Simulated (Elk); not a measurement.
# Ce: Fourier components of the all-electron density

```yaml
crystal:
  lattice:
    - [1.54700, -3.00350, 0.00000]
    - [1.54700, 3.00350, 0.00000]
    - [0.00000, 0.00000, 5.24600]
  atoms:
    - { symbol: Ce, position: [0.89500, 0.10500, 0.75000] }
    - { symbol: Ce, position: [0.10500, 0.89500, 0.25000] }
```

Atom numbers follow the list: Ce1, Ce2.

The geometry is COD entry 1533274, unchecked; take it as a test cell.

Semilocal functionals without a Hubbard term describe localised f shells poorly; where the shell is localised, the real material differs.

No spin–orbit coupling, which matters for the heavy atoms here.

These are results of Elk 11.2.3 with local patches, DFT, PBE, all-electron APW+lo, Dirac cores, scalar-relativistic bands, not measurements.

Settings: a Γ-centred 10×10×6 k mesh, Fermi–Dirac smearing of 0.0544 eV, R·Kmax = 8 on the mean sphere radius, lmax = 10, spin-polarised from start moments Ce1 up, Ce2 up (the moments died away, and the run ended non-magnetic); no run of a second program bears this one out, and levels, gaps and moments can depend on Elk's basis and start.

|F| is in electrons for the cell listed above (2 atoms), for atoms at rest (no thermal factor, no anomalous dispersion); h k l refer to that cell's reciprocal vectors, one member of each set of equal d and |F|.

(1) Which of the first 20 sets of reflections (by falling d) are absent or weaker than 0.005 e?

(2) List the first reflections with d and |F|.

(3) What is F(000)?

Answers

(1) 0 0 1, 0 0 3, 1 1 1.

(2) 
```
  h k l  count   d (Å)  sin θ/λ (1/Å)  F modulus (e)
  0 0 1      2  5.2460          0.095           0.00
 1 -1 0      2  3.0035          0.166          24.15
  1 0 0      4  2.7506          0.182          74.86
  0 0 2      2  2.6230          0.191          93.39
1 -1 -1      4  2.6065          0.192          90.30
  0 1 1      8  2.4360          0.205          56.03
1 -1 -2      4  1.9757          0.253          21.21
  0 1 2      8  1.8982          0.263          66.54
  0 0 3      2  1.7487          0.286           0.00
 1 -2 0      4  1.6810          0.297          31.91
 1 -2 1      8  1.6008          0.312          72.27
  1 1 0      2  1.5470          0.323          77.65
 1 -1 3      4  1.5112          0.331          74.41
 2 -2 0      2  1.5017          0.333          67.09
  1 1 1      4  1.4838          0.337           0.00
  0 1 3      8  1.4757          0.339          46.59
 2 -2 1      4  1.4438          0.346          36.24
1 -2 -2      8  1.4153          0.353          29.63
  2 0 0      4  1.3753          0.364          18.32
  1 1 2      4  1.3325          0.375          72.40
```

(3) The number of electrons in the cell, 116.

Time and hardware: the Elk run behind this (2 atoms in its input) took 15 min of wall time on one thread of Arm Neoverse V1. Launch command: `OMP_NUM_THREADS=1 elk`. The host was shared with other jobs.
